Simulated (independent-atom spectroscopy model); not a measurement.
**Photoelectron survey of KAgSe**

Material: KAgSe, density 4.839 g/cm³ (from a cell in the Crystallography Open Database). Peak areas are calculated for a homogeneous solid (computed cross sections, dipole angular factors, TPP-2M paths, tabulated binding energies of the elements, no chemical shifts). The TPP-2M gap parameter is set to 0, which shortens the paths if the solid is an insulator. At this photon energy non-dipole terms are ignored and TPP-2M is extrapolated. Listed are full shells bound by more than 14 eV, with kinetic energy above 150 eV and area above 1 % of the strongest (a doublet is listed only if both partners pass the cuts on binding and kinetic energy, and then whole if its stronger partner passes 1 %); Auger lines and the 2s levels of N, O and F are left out, and shallow levels are bands in real solids.

Input settings:

```yaml
task: "xps"
elements: ["K", "Ag", "Se"]
counts: [1, 1, 1]
density: 4.839   # g/cm^3
photon_energy: 9251.7   # eV
source_analyser_angle: 54.7   # deg
valence_electrons: 18
tpp_gap_parameter: 0.0   # eV
```

Conditions: photon energy 9251.7 eV, 54.7° between source and analyser.

| binding energy (eV) | assignment | relative intensity |
| --- | --- | --- |
| 58.3 | Ag 4p3/2 | 3.7 |
| 63.7 | Ag 4p1/2 | 2.2 |
| 97.0 | Ag 4s | 4.0 |
| 160.7 | Se 3p3/2 | 4.3 |
| 166.5 | Se 3p1/2 | 2.4 |
| 229.6 | Se 3s | 7.1 |
| 294.6 | K 2p3/2 | 1.2 |
| 297.3 | K 2p1/2 | 0.65 |
| 368.3 | Ag 3d5/2 | 4.2 |
| 374.0 | Ag 3d3/2 | 3.0 |
| 378.6 | K 2s | 6.2 |
| 573.0 | Ag 3p3/2 | 21.7 |
| 603.8 | Ag 3p1/2 | 12.5 |
| 719.0 | Ag 3s | 19.5 |
| 1433.9 | Se 2p3/2 | 27.3 |
| 1474.3 | Se 2p1/2 | 15.1 |
| 1652.0 | Se 2s | 38.9 |
| 3351.0 | Ag 2p3/2 | 100.0 |
| 3524.0 | Ag 2p1/2 | 56.7 |
| 3608.4 | K 1s | 61.2 |
| 3806.0 | Ag 2s | 69.3 |
